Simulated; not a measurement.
A plane-wave DFT run (scalar-relativistic PAW potentials unless the input names others): input and command.

```yaml
crystal:
  lattice:
    - [2.2675, 1.30914174, 3.938]
    - [-2.2675, 1.30914174, 3.938]
    - [0.0, -2.61828347, 3.938]
  atoms:
    - { symbol: Bi, position: [0.234, 0.234, 0.234] }
    - { symbol: Bi, position: [0.766, 0.766, 0.766] }
basis:
  ecutwfc: 420
kpoints:
  mp_grid: { grid: [12, 12, 12] }
hamiltonian:
  xc: b3-lyp
scf:
  occupations: { method: gaussian, width: 0.1 }
  max_iter: 60
output:
  forces: true
  eigenvalues: true
  stress: true
relax:
  adjacent_minimum: "off"
  f_tol: 0.005
  max_steps: 80
  cell: { stress_tol: 0.05 }
```

```bash
dft run input.yaml --threads 8 --pin off --max-ram 20480MiB --backend cpu --events-out ev --progress --plain --runs-dir out
```

Q: What will the program do with this input?

A: The program refuses it, because of an unknown functional (hamiltonian.xc: "lda" → "b3-lyp"; the functional meant is spelt b3lyp). With the sound run's settings it is accepted.

Abridged log:
```
Error: YAML parse error: error: line 14 column 7: hamiltonian.xc: unknown variant `b3-lyp`, expected one of `lda`, `lda-pw`, `pw92`, `pbe`, `pbesol`, `rpbe`, `revpbe`, `blyp`, `pbe0`, `revpbe0`, `b3lyp`, `b3lyp5`, `hse06`, `wpbeh`, `hiss`, `lc_wpbe`, `cam_b3lyp`, `hf`, `r2scan`, `r2scanh`, `r2scan0`, `r2scan50`
  --> <input>:14:7
   |
12 |   mp_grid: { grid: [12, 12, 12] }
13 | hamiltonian:
14 |   xc: b3-lyp
   |       ^ hamiltonian.xc: unknown variant `b3-lyp`, expected one of `lda`, `lda-pw`, `pw92`, `pbe`, `pbesol`, `rpbe`, `revpbe`, `blyp`, `pbe0`, `revpbe0`, `b3lyp`, `b3lyp5`, `hse06`, `wpbeh`, `hiss`, `lc_wpbe`, `cam_b3lyp`, `hf`, `r2scan`, `r2scanh`, `r2scan0`, `r2scan50`
15 | scf:
16 |   occupations: { method: gaussian, width: 0.1 }
   |
```